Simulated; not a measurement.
**LaC2: squeezing one contact**

One table from this session's results is given with a row withheld; the runs are named, their logs left out.

Computed with an electronic-structure code (DFT, PBEsol, PAW with the program's default frozen-core files, scalar-relativistic, unless a step's input says otherwise).

2 further runs of the same task are left out: 2 that didn't finish. Runs told in other sessions of the task aren't counted.

## The starting structure

The structure is tetragonal, space group I4/mmm (No. 139). Conventional cell: a = 3.950 Å, b = 3.950 Å, c = 6.570 Å, α = 90.00°, β = 90.00°, γ = 90.00°. La (site symmetry 4/mmm) is surrounded by 10 C at 2.64 to 2.87 Å. C (site symmetry 4mm) has 1 C at 1.29 Å in its first shell of neighbours.

Coordinates:

```
La C
1.0
    -1.97520    1.97520    3.28496
     1.97520   -1.97520    3.28496
     1.97520    1.97520   -3.28496
La C
1 2
Direct
  0.00000 0.00000 0.00000
  0.40186 0.40186 0.00000
  0.59814 0.59814 0.00000
```

Atoms are numbered in the order of the input: La1, C2, C3.

Set-up of the first run:

input.yaml reads:

```yaml
crystal:
  lattice:
    - [-1.9751994765, 1.9751994765, 3.2849597907]
    - [1.9751994765, -1.9751994765, 3.2849597907]
    - [1.9751994765, 1.9751994765, -3.2849597907]
  atoms:
    - { symbol: La, position: [0.0, 0.0, 0.0] }
    - { symbol: C, position: [0.40186144, 0.40186144, 0.0] }
    - { symbol: C, position: [0.59813856, 0.59813856, 0.0] }
kpoints:
  mp_grid: { grid: [10, 10, 10] }
scf:
  occupations: { method: fermi_dirac, width: 0.05 }
hamiltonian:
  xc: pbesol
  pseudopotentials: { kind: paw }
output:
  forces: true
  stress: true
  eigenvalues: true
  populations: true
```

Launch:

```bash
$ dft run input.yaml --threads 1 --pin off --max-ram 3072MiB --backend cpu --events-out ev --progress --plain --runs-dir out
```

Steps of the session up to this table: Shortest bond scaled by 1, PAW; Shortest bond scaled by 1.12, PAW; Shortest bond scaled by 0.85, PAW; Shortest bond scaled by 0.75, PAW; Shortest bond scaled by 0.7, PAW; Shortest bond scaled by 0.7, PAW (cutoff 800 eV).

One of the session's tables, all rows but one given; the rest of the session is left out.

| method | length (Å) | F from the given length (eV/cell) | force along the bond (eV/Å) | pressure (GPa) | largest force (eV/Å) |
| --- | --- | --- | --- | --- | --- |
| PAW | 0.903 | 11.262 | 85.629 | 73.69 | 85.629 |
| PAW | 0.967 | 6.708 | 57.197 | 51.36 | 57.197 |
| PAW | 1.096 | 1.827 | 22.472 | 20.56 | 22.472 |
| PAW | 1.290 | ? | ? | ? | ? |
| PAW | 1.444 | 0.497 | -5.744 | -9.95 | 5.744 |
| PAW (cutoff 800 eV) | 0.903 | – | 85.524 | 73.58 | 85.524 |

Estimate the missing values for PAW, 1.290.

As computed: F from the given length (eV/cell): 0.000; force along the bond (eV/Å): 0.351; pressure (GPa): -2.79; largest force (eV/Å): 0.351.

Cost: 6 timed runs behind this (inputs of 3 atoms) took 5.4 to 10 s of wall time each (median 5.8 s), on one thread of Arm Neoverse V1. The hosts were shared, so the times are rough. The program was a development build.
